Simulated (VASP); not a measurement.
# CoH (Fm-3m) in VASP: a series of runs

One crystal, CoH, is run at these levels: LDA; tasks: single point.

Program: VASP 6.6.1. These are calculated values, not measurements. Logs are shortened: lines on timing, memory, paths and dates and some standing lists are left out, and cuts for length are marked.

## 1. The crystal as given

The structure is cubic, space group Fm-3m (No. 225). Conventional cell: a = 3.686 Å, b = 3.686 Å, c = 3.686 Å, α = 90.00°, β = 90.00°, γ = 90.00°. Around Co (site symmetry m-3m) lie 6 H at 1.84 Å. H (site symmetry m-3m) has 6 Co at 1.84 Å as nearest neighbours.

The cell comes from a database or a generator and needn't be the stable form of this composition.

## 2. Single point, LDA, collinear spin, ferromagnetic start

INCAR

```
  PREC = Accurate
  ENCUT = 650
  EDIFF = 1E-6
  ISMEAR = 0
  SIGMA = 0.05
  LREAL = False
  LASPH = True
  NELM = 100
  ALGO = Normal
  ISIF = 2
  LWAVE = False
  LCHARG = False
  ISPIN = 2
  MAGMOM = 2 0
  LORBIT = 11
  LMAXMIX = 4
  GGA = CA
  ADDGRID = False
```

KPOINTS

```
Automatic mesh
0
Gamma
  5 5 5
```

POSCAR

```
CoH
1.0
    0.0000000000      1.8429617100      1.8429617100
    1.8429617100      0.0000000000      1.8429617100
    1.8429617100      1.8429617100      0.0000000000
Co H
1 1
Direct
    0.0000000000      0.0000000000      0.0000000000
    0.5000000000      0.5000000000      0.5000000000
```

Potentials or basis: VASP PAW LDA potentials, release 64 (Co, H_s).

Launch:

```
$ cat potpaw_LDA.64/Co/POTCAR potpaw_LDA.64/H_s/POTCAR > POTCAR
$ mpirun -np 1 vasp_std > vasp.out
```

OUTCAR:

```text
PREC = Accurate
   ENCUT = 650
   EDIFF = 1E-6
   ISMEAR = 0
   LREAL = False
   LASPH = True
   NELM = 100
   ISIF = 2
   ISPIN = 2
   LORBIT = 11
   GGA = CA

 Found     10 irreducible k-points:

 Following reciprocal coordinates:
            Coordinates               Weight
  0.000000  0.000000  0.000000      1.000000
  0.200000  0.000000  0.000000      8.000000
  0.400000  0.000000  0.000000      8.000000
  0.200000  0.200000  0.000000      6.000000
  0.400000  0.200000  0.000000     24.000000
 -0.400000  0.200000  0.000000     24.000000
   k-points           NKPTS =     10   k-points in BZ     NKDIM =     10   number of bands    NBANDS=     10
   number of dos      NEDOS =    301   number of ions     NIONS =      2
   total plane-waves  NPLWV =  13824
   dimension x,y,z NGX =    24 NGY =   24 NGZ =   24
   dimension x,y,z NGXF=    48 NGYF=   48 NGZF=   48
   ions per type =               1   1
   NGX,Y,Z   is equivalent  to a cutoff of  15.31, 15.31, 15.31 a.u.
   NGXF,Y,Z  is equivalent  to a cutoff of  30.62, 30.62, 30.62 a.u.
 SYSTEM =  unknown system
   PREC   = accura    normal or accurate (medium, high low for compatibility)
   ISTART =      0    job   : 0-new  1-cont  2-samecut
   ICHARG =      2    charge: 1-file 2-atom 10-const
   ISPIN  =      2    spin polarized calculation?
   LNONCOLLINEAR =      F non collinear calculations
   LSORBIT =      F    spin-orbit coupling
   LASPH  =      T    aspherical Exc in radial PAW
   ENCUT  =  650.0 eV  47.77 Ry    6.91 a.u.   5.42  5.42  5.42*2*pi/ulx,y,z
   NELM   =    100;   NELMIN=  2; NELMDL= -5     # of ELM steps
   EDIFF  = 0.1E-05   stopping-criterion for ELM
[... 18 lines left out ...]
     AMIX     =   0.40;   BMIX     =  1.00
     AMIX_MAG =   1.60;   BMIX_MAG =  1.00
  volume/ion in A,a.u.               =       6.26        42.24
  Fermi-wavevector in a.u.,A,eV,Ry     =   1.518968  2.870433 31.392214  2.307263
  Thomas-Fermi vector in A             =   2.628017
   LORBIT       =     11    0 simple, 1 ext, 2 COOP (PROOUT), +10 PAW based schemes
   GGA     = CA    functional components
[... 5 lines left out ...]
 spin polarized calculation
 Gauss-broadening in eV      SIGMA  =   0.05
  energy-cutoff  :      650.00
  volume of cell :       12.52
 maximum number of plane-waves:       483
 NGX is ok and might be reduce to    24
   NGX = 11   NGY = 11   NGZ = 11

 number of electron      10.0000001 magnetization       1.0400703

 Free energy of the ion-electron system (eV)
  ---------------------------------------------------
  ext. energy  EPLUGINS =         0.00000000
  ---------------------------------------------------
  free energy    TOTEN  =       -11.79013494 eV

  energy without entropy =      -11.78341110  energy(sigma->0) =      -11.78677302

 E-fermi :  10.1371     XC(G=0): -13.7049

 val. band max:       10.1048033192   @ k =   0.4000   0.4000   0.0000
 cond. band min:      10.1538599505   @ k =   0.4000   0.2000   0.0000
 fundamental gap:      0.0490566312
 Fermi energy:        10.1371460406

 spin component 1

 k-point     1 :       0.0000    0.0000    0.0000
  band No.  band energies     occupation
      1      -2.4259      1.00000
      2       7.4538      1.00000
      3       7.4538      1.00000
      4       7.4538      1.00000
      5       8.5227      1.00000
      6       8.5227      1.00000
      7      25.0913      0.00000
      8      30.6315      0.00000
      9      31.1416      0.00000
     10      31.1416      0.00000

 k-point     2 :       0.2000    0.0000    0.0000
  band No.  band energies     occupation
      1      -1.1225      1.00000
      2       7.0161      1.00000
      3       7.6297      1.00000
      4       7.6297      1.00000
      5       8.4819      1.00000
      6       8.4819      1.00000
      7      20.2569      0.00000
      8      26.7486      0.00000
      9      30.6585      0.00000
     10      30.6585      0.00000

 k-point     3 :       0.4000    0.0000    0.0000
  band No.  band energies     occupation
      1       2.1973      1.00000
      2       5.6310      1.00000
      3       7.3465      1.00000
      4       7.3465      1.00000
      5       9.0941      1.00000
      6       9.0941      1.00000
      7      14.8930      0.00000
      8      23.1798      0.00000
      9      30.6366      0.00000
     10      30.6366      0.00000

 k-point     4 :       0.2000    0.2000    0.0000
  band No.  band energies     occupation
      1      -0.7806      1.00000
      2       6.8064      1.00000
      3       7.8176      1.00000
      4       7.9825      1.00000
      5       7.9825      1.00000
      6       8.7643      1.00000
      7      20.9546      0.00000
      8      26.4854      0.00000
      9      26.4854      0.00000
     10      28.5731      0.00000

 k-point     5 :       0.4000    0.2000    0.0000
  band No.  band energies     occupation
      1       1.4833      1.00000
      2       6.1955      1.00000
      3       7.1625      1.00000
      4       8.0322      1.00000
      5       9.1733      1.00000
      6       9.2028      1.00000
      7      16.7469      0.00000
      8      21.8538      0.00000
      9      24.9925      0.00000
     10      28.1136      0.00000

 k-point     6 :      -0.4000    0.2000    0.0000
  band No.  band energies     occupation
      1       3.1301      1.00000
      2       5.4903      1.00000
      3       7.1081      1.00000
      4       7.7811      1.00000
      5       9.0605      1.00000
      6      10.2874      0.00001
      7      14.3975      0.00000
      8      19.7205      0.00000
      9      26.5232      0.00000
     10      26.8122      0.00000

 [... further k-points ...]

 spin component 2

 k-point     1 :       0.0000    0.0000    0.0000
  band No.  band energies     occupation
      1      -2.3699      1.00000
      2       8.4717      1.00000
      3       8.4717      1.00000
      4       8.4717      1.00000
      5       9.4229      1.00000
      6       9.4229      1.00000
      7      25.0900      0.00000
      8      30.6457      0.00000
      9      31.2148      0.00000
     10      31.2148      0.00000

 k-point     2 :       0.2000    0.0000    0.0000
  band No.  band energies     occupation
      1      -1.0670      1.00000
      2       7.9467      1.00000
      3       8.6143      1.00000
      4       8.6143      1.00000
      5       9.4159      1.00000
      6       9.4159      1.00000
      7      20.3945      0.00000
      8      26.9517      0.00000
      9      30.8566      0.00000
     10      30.8566      0.00000

 k-point     3 :       0.4000    0.0000    0.0000
  band No.  band energies     occupation
      1       2.2674      1.00000
      2       6.2305      1.00000
      3       8.2230      1.00000
      4       8.2230      1.00000
      5      10.1582      0.27548
      6      10.1582      0.27548
      7      15.4938      0.00000
      8      23.2405      0.00000
      9      30.8808      0.00000
     10      30.8808      0.00000

 k-point     4 :       0.2000    0.2000    0.0000
  band No.  band energies     occupation
      1      -0.7215      1.00000
      2       7.7519      1.00000
      3       8.6194      1.00000
      4       9.0250      1.00000
      5       9.0250      1.00000
      6       9.6778      1.00000
      7      21.0471      0.00000
      8      26.7140      0.00000
      9      26.7140      0.00000
     10      28.8436      0.00000

 k-point     5 :       0.4000    0.2000    0.0000
  band No.  band energies     occupation
      1       1.5795      1.00000
      2       6.9888      1.00000
      3       7.9547      1.00000
      4       8.9696      1.00000
      5      10.1539      0.31820
      6      10.2544      0.00045
      7      17.1230      0.00000
      8      22.1160      0.00000
      9      25.2218      0.00000
     10      28.4053      0.00000

 k-point     6 :      -0.4000    0.2000    0.0000
  band No.  band energies     occupation
      1       3.2645      1.00000
      2       6.1209      1.00000
      3       7.9355      1.00000
      4       8.6488      1.00000
      5      10.1564      0.29272
      6      11.1840      0.00000
      7      15.0328      0.00000
      8      20.0128      0.00000
      9      26.7134      0.00000
     10      27.0543      0.00000

 [... further k-points ...]

------------------------ aborting loop because EDIFF is reached ----------------------------------------

  FORCE on cell =-STRESS in cart. coord.  units (eV):
  Direction    XX          YY          ZZ          XY          YZ          ZX
  --------------------------------------------------------------------------------------
  -------------------------------------------------------------------------------------
  Total       -1.0961113     -1.0961113     -1.0961113      0.0000000      0.0000000      0.0000000
  in kB     -140.2769461   -140.2769461   -140.2769461      0.0000000      0.0000000      0.0000000
  external PRESSURE =    -140.2769461 kB  Pullay stress =       0.0000000 kB

 VOLUME and BASIS-vectors are now :
 -----------------------------------------------------------------------------
  energy-cutoff  :      650.00
  volume of cell :       12.52
      direct lattice vectors                 reciprocal lattice vectors
     0.000000000  1.842961710  1.842961710    -0.271302435  0.271302435  0.271302435
     1.842961710  0.000000000  1.842961710     0.271302435 -0.271302435  0.271302435
     1.842961710  1.842961710  0.000000000     0.271302435  0.271302435 -0.271302435

 POSITION                                       TOTAL-FORCE (eV/Angst)
 -----------------------------------------------------------------------------------
      0.00000      0.00000      0.00000         0.000000      0.000000      0.000000
      1.84296      1.84296      1.84296        -0.000000      0.000000     -0.000000
 -----------------------------------------------------------------------------------
    total drift:                                0.000000     -0.000000     -0.000000

  FREE ENERGIE OF THE ION-ELECTRON SYSTEM (eV)
  ---------------------------------------------------
  free  energy   TOTEN  =       -11.7901349411 eV

  energy  without entropy=      -11.7834110963  energy(sigma->0) =      -11.78677302

 total charge

# of ion       s       p       d       tot
------------------------------------------
    1        0.403   0.545   7.451   8.399
    2        0.677   0.094   0.000   0.770
--------------------------------------------------
tot          1.080   0.638   7.451   9.170

 magnetization (x)

# of ion       s       p       d       tot
------------------------------------------
    1       -0.006  -0.015   1.083   1.062
    2       -0.012  -0.006   0.000  -0.017
--------------------------------------------------
tot         -0.018  -0.020   1.083   1.044
```

Run time: 3.3 s. Hardware: 1 thread of Intel Xeon 6975P-C (Granite Rapids), shared host; peak memory 0.13 GiB.

These settings aren't checked as converged: the numbers below hold their error.

What came out:

- Free energy: -11.7901 eV
- Pressure: -14.0 GPa
- Band gap on the k mesh: none (metal or under the smearing width)
- Net moment: 1.04 μB per cell
- Site moments: Co +1.06; H -0.02 μB
- Valence electrons inside the program's atomic spheres: Co 8.40; H 0.77

Caveat: the k mesh is coarse (spacing up to 0.59 Å⁻¹), so the values aren't converged.

## 3. Single point, LDA, collinear spin, ferromagnetic start

Edit INCAR of step 2 so:

```diff
@@ -1,3 +1,3 @@
   PREC = Accurate
-  ENCUT = 650
+  ENCUT = 460
   EDIFF = 1E-6
```

KPOINTS

```
Automatic mesh
0
Gamma
  6 6 6
```

POSCAR is that of step 2.

Potentials or basis: VASP PAW LDA potentials, release 64 (Co, H_s).

Launch:

```
$ cat potpaw_LDA.64/Co/POTCAR potpaw_LDA.64/H_s/POTCAR > POTCAR
$ mpirun -np 1 vasp_std > vasp.out
```

Wall time 4 s (1 thread of Intel Xeon 6975P-C (Granite Rapids), shared host); peak memory 0.11 GiB.

These settings aren't checked as converged: the numbers below hold their error.

What came out:

```yaml
Free_energy: -11.7706 eV
Pressure: -13.3 GPa
Band_gap_on_the_k_mesh: none (metal or under the smearing width)
Net_moment: 1.08 μB per cell
Site_moments: Co +1.10; H -0.01 μB
Valence_electrons_inside_the_program's_atomic_spheres: Co 8.40; H 0.77
```

Caveat: the k mesh is coarse (spacing up to 0.49 Å⁻¹), so the values aren't converged.

## 4. For comparison

An earlier run on the cell as given: functional PBE; potentials or basis VASP PAW PBE potentials, release 64 (Co, H); cutoff 520 eV; k mesh 12 × 12 × 12; occupations fermi-dirac, width 0.05 eV; collinear spin, ferromagnetic start; starting moments [2.0, 0.0] μB.

* Pressure: 2.3 GPa
* Band gap on the k mesh: none (metal or under the smearing width)
* Net moment: 1.16 μB per cell
* Site moments: Co +1.20; H -0.01 μB
* Valence electrons inside the program's atomic spheres: Co 8.37; H 0.55
